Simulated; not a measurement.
Input and command of a calculation (plane waves; scalar-relativistic PAW potentials unless the input names others):

```yaml
crystal:
  lattice:
    - [5.11812224, 0.0, 0.0]
    - [0.0, 5.11812224, 0.0]
    - [0.0, 0.0, 2.9376746]
  atoms:
    - { symbol: K, position: [0.0, 0.5, 0.5] }
    - { symbol: K, position: [0.5, 0.0, 0.5] }
    - { symbol: Pd, position: [0.0, 0.0, 0.0] }
    - { symbol: Cl, position: [0.2265056115, 0.2407193185, 0.0] }
    - { symbol: Cl, position: [0.7592806815, 0.2265056115, 0.0] }
    - { symbol: Cl, position: [0.7734943885, 0.7592806815, 0.0] }
    - { symbol: Cl, position: [0.2407193185, 0.7734943885, 0.0] }
basis:
  ecutwfc: 420
kpoints:
  mp_grid: { grid: [4, 4, 8] }
hamiltonian:
  xc: pbesol
scf:
  occupations: { method: gaussian, width: 0.02 }
  max_iter: 60
output:
  forces: true
  eigenvalues: true
  stress: true
```

```bash
dft run input.yaml --threads 1 --pin off --max-ram 2560MiB --backend cpu --events-out ev --progress --plain --runs-dir out
```

Abridged log:
```
Pseudopotentials: kind: paw
Pseudopotential: K, paw, valence charge 9, recommended cutoff 420 eV (normal)
Pseudopotential: Pd, paw, valence charge 18, recommended cutoff 420 eV (normal)
Pseudopotential: Cl, paw, valence charge 7, recommended cutoff 420 eV (normal)
Functional definition: PBEsol
Crystal: 7 atoms, lattice volume = 76.953 Å³
Basis set: ecut = 420 eV, 1489 PW (Γ), exchange–correlation on 72×72×40 points (8 copies of the dense FFT grid, shifted against one another)
Bands: 39, of which v1, the nominal top of the filled ones, is band 32 counted from 1 (31 counted from 0)
Symmetry: 8 space group operations
Space group: P4/m (ITA 83), of the structure as read, at distance tolerance 4.3e-5 Å
k-points: 30 of 128
Initial density: superposition of atomic densities (neutral atoms: chi_scale 0, normalization atom), corrected by the library's trained network
Initial wavefunctions: pseudopotential atomic-orbital guess
Functional: x = pbesol(κ = 0.804, μ = 0.12345679), c = pbesol(β = 0.046)
SCF iter   1: F=—  HF=-14146.617357 eV  |F-HF|=—  |Δ(HF+E_count)|=         —  Δρ=3.15e-2  dr2=1.05e0  ethr=1.77e-3  ⟨swp⟩=10.8  Hψ=6936  notcnv=0  defer=1
SCF iter   2: F=—  HF=-14146.341939 eV  |F-HF|=—  |Δ(HF+E_count)|=   2.75e-1  Δρ=1.41e-2  dr2=8.94e-2  ethr=1.64e-3  ⟨swp⟩=2.9  Hψ=2079  notcnv=0  defer=70
SCF iter   3: F=—  HF=-14146.317688 eV  |F-HF|=—  |Δ(HF+E_count)|=   2.43e-2  Δρ=5.42e-3  dr2=1.82e-2  ethr=1.40e-4  ⟨swp⟩=3.0  Hψ=2088  notcnv=0  defer=41
automatic band count: iteration 3 solves 38 bands in place of 39: the levels show a gap, and the empty bands left out lie too high to hold charge; the band table lists the bands solved (type scf.n_extra_bands for more)
SCF iter   4: F=—  HF=-14146.313383 eV  |F-HF|=—  |Δ(HF+E_count)|=   4.31e-3  Δρ=9.26e-4  dr2=5.70e-4  ethr=2.85e-5  ⟨swp⟩=3.1  Hψ=2263  notcnv=0  defer=41
SCF iter   5: F=—  HF=-14146.313387 eV  |F-HF|=—  |Δ(HF+E_count)|=   3.54e-6  Δρ=1.82e-4  dr2=3.78e-5  ethr=8.90e-7  ⟨swp⟩=2.0  Hψ=1654  notcnv=0  defer=41
SCF iter   6: F=—  HF=-14146.313393 eV  |F-HF|=—  |Δ(HF+E_count)|=   6.80e-6  Δρ=4.05e-5  dr2=1.51e-6  ethr=5.90e-8  ⟨swp⟩=2.0  Hψ=1720  notcnv=0  defer=41
SCF iter   7: F=—  HF=-14146.313394 eV  |F-HF|=—  |Δ(HF+E_count)|=   1.09e-6  Δρ=1.08e-5  dr2=1.11e-7  ethr=2.37e-9  ⟨swp⟩=2.0  Hψ=1835  notcnv=0  defer=41
SCF iter   8: F=-14146.313395 eV  HF=-14146.313395 eV  |F-HF|=9.56e-9  |Δ(HF+E_count)|=   1.14e-7  Δρ=3.07e-6  dr2=7.60e-9  ethr=1.56e-10  ⟨swp⟩=11.1  Hψ=5122  notcnv=0
SCF 1 converged in 8 iterations: F = -14146.313395 eV  dr2 = 7.60e-9
SCF converged after 8 iterations
Free energy (F): -14146.313395 eV
Harris-Foulkes:  -14146.313395 eV  (|F-HF|=9.56e-9)
Internal energy: -14146.313387 eV  (E = F + TS)
E sigma→0 (E₀):  -14146.313391 eV
Entropy (-TS):   -0.000008 eV (-0.001 meV/atom)
Fermi energy:    18.218836 eV
--- Forces (eV/Å), atoms counted from 1 ---
  atom   1  K      0.00000000     0.00000000     0.00000000
  atom   2  K      0.00000000     0.00000000     0.00000000
  atom   3  Pd     0.00000000     0.00000000     0.00000000
  atom   4  Cl    24.40615622    23.60851444     0.00000000
  atom   5  Cl   -23.60851444    24.40615622     0.00000000
  atom   6  Cl   -24.40615622   -23.60851444     0.00000000
  atom   7  Cl    23.60851444   -24.40615622     0.00000000
--- Stress (GPa, compression-positive) ---
      359.495893       0.000000       0.000000
        0.000000     359.495893       0.000000
        0.000000       0.000000     140.102543
  P = ⅓ Tr σ = 286.3648 GPa (2863.648 kbar)
```

The run was meant for a cell not far from equilibrium. Find the fault.

The fault is a lattice far too small (lattice vectors times 0.700). Setting it back cures it. The run converged all the same, with an energy at zero smearing 6.4 eV/atom above the reference's, pressure 286.36 GPa, largest force 33.956 eV/Å, no gap on the mesh, so convergence alone doesn't show that an input is right. A reference run of the cell with lattice vectors 7.3116 0.0000 0.0000; 0.0000 7.3116 0.0000; 0.0000 0.0000 4.1967 Å and the atoms in their places converged with pressure -3.36 GPa, largest force 1.037 eV/Å, gap on the mesh 1.05 eV.

Run times: of two timed runs behind this (inputs of 7 atoms), the shorter took 4 s of wall time and the longer 11 s, on one thread (processor not recorded). Of these: PBEsol single point, 11 s. The program was a development build.
